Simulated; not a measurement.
Structure: a 20-atom cell of LaGaO3 (Pnma) from a materials database, at its r2SCAN minimum. Space group Pnma (No. 62), orthorhombic; a = 5.501 Å, b = 7.782 Å, c = 5.522 Å in the conventional setting, 11.82 Å³ an atom. La is surrounded by 12 O at 2.41–3.16 Å; Ga is surrounded by 6 O at 1.98 Å; O is surrounded by 2 Ga at 1.98 Å and 4 La at 2.47–3.16 Å; O is surrounded by 2 Ga at 1.98 Å and 4 La at 2.41–3.12 Å.

```xyz
20
Lattice="5.5010 0.0000 0.0000 0.0000 7.7822 0.0000 0.0000 0.0000 5.5223" Properties=species:S:1:pos:R:3 pbc="T T T"
La    2.6387    5.8367    2.7317
La    0.1118    1.9456    5.4928
La    5.3892    5.8367    0.0295
La    2.8623    1.9456    2.7907
Ga    2.7505    3.8911    0.0000
Ga    0.0000    3.8911    2.7612
Ga    0.0000    0.0000    2.7612
Ga    2.7505    0.0000    0.0000
O     1.5062    3.6024    4.0133
O     1.2443    4.1798    1.2521
O     4.2567    0.2887    4.2702
O     3.9947    7.4935    1.5090
O     3.9947    4.1798    1.5090
O     4.2567    3.6024    4.2702
O     1.2443    7.4935    1.2521
O     1.5062    0.2887    4.0133
O     2.7031    1.9456    0.3828
O     0.0474    5.8367    3.1440
O     5.4536    1.9456    2.3784
O     2.7979    5.8367    5.1395
```

4 runs of a plane-wave code on this cell differ in the functional (and in the settings that go with it). Levels are in eV from each run's valence top; v1 is the last filled band, c1 the first empty one.

Run A, mean stress -1.0 GPa (compression positive):

| point | v5 | v3 | v1 | c1 | c2 | c3 |
| --- | --- | --- | --- | --- | --- | --- |
| Γ | -0.25 | -0.16 | -0.08 | 6.16 | 6.71 | 7.25 |
| X | -0.71 | -0.55 | -0.17 | 7.75 | 7.75 | 8.11 |
| S | -0.53 | -0.33 | -0.33 | 7.99 | 7.99 | 7.99 |

Run B, mean stress -1.1 GPa (compression positive):

| point | v5 | v3 | v1 | c1 | c2 | c3 |
| --- | --- | --- | --- | --- | --- | --- |
| Γ | -0.25 | -0.17 | -0.09 | 5.42 | 5.96 | 6.49 |
| X | -0.70 | -0.55 | -0.17 | 6.98 | 6.98 | 7.33 |
| S | -0.53 | -0.33 | -0.33 | 7.22 | 7.22 | 7.22 |

Run C, mean stress +4.9 GPa (compression positive):

| point | v5 | v3 | v1 | c1 | c2 | c3 |
| --- | --- | --- | --- | --- | --- | --- |
| Γ | -0.26 | -0.20 | -0.12 | 3.67 | 4.44 | 4.57 |
| X | -0.66 | -0.54 | -0.17 | 4.65 | 4.65 | 4.67 |
| S | -0.53 | -0.33 | -0.33 | 4.68 | 4.68 | 4.68 |

Run D, mean stress 0.0 GPa (compression positive):

| point | v5 | v3 | v1 | c1 | c2 | c3 |
| --- | --- | --- | --- | --- | --- | --- |
| Γ | -0.26 | -0.20 | -0.12 | 4.39 | 4.97 | 5.17 |
| X | -0.66 | -0.55 | -0.17 | 5.29 | 5.29 | 5.33 |
| S | -0.53 | -0.33 | -0.33 | 5.33 | 5.33 | 5.33 |

Problem. Match the runs to PBE, r2SCAN, HSE06, PBE0.

Solution. A is PBE0, B is HSE06, C is PBE, D is r2SCAN. In order of the gap: PBE 3.67, r2SCAN 4.39, HSE06 5.42, PBE0 6.16 eV. The stress vanishes for r2SCAN, which relaxed the cell.

Spin-unpolarised throughout; all numbers are computed.

The runs are scalar-relativistic, without spin-orbit coupling.

The stress of a hybrid is loosely converged in these runs.

The meshes of the hybrids are coarse, so their gaps aren't converged to the digits shown.

Wall times with 20 atoms in the input: PBE relaxation, 17 s; PBE band structure, 18 s; r2SCAN single point, 21 s; r2SCAN relaxation, 39 s; HSE06 single point, 3.1 min; PBE0 single point, 3.4 min. They ran on one NVIDIA H100 GPU, with 2 threads of AMD EPYC 7R13 (Zen 3). This isn't a like-for-like benchmark. The hosts were shared, and the program was a development build.
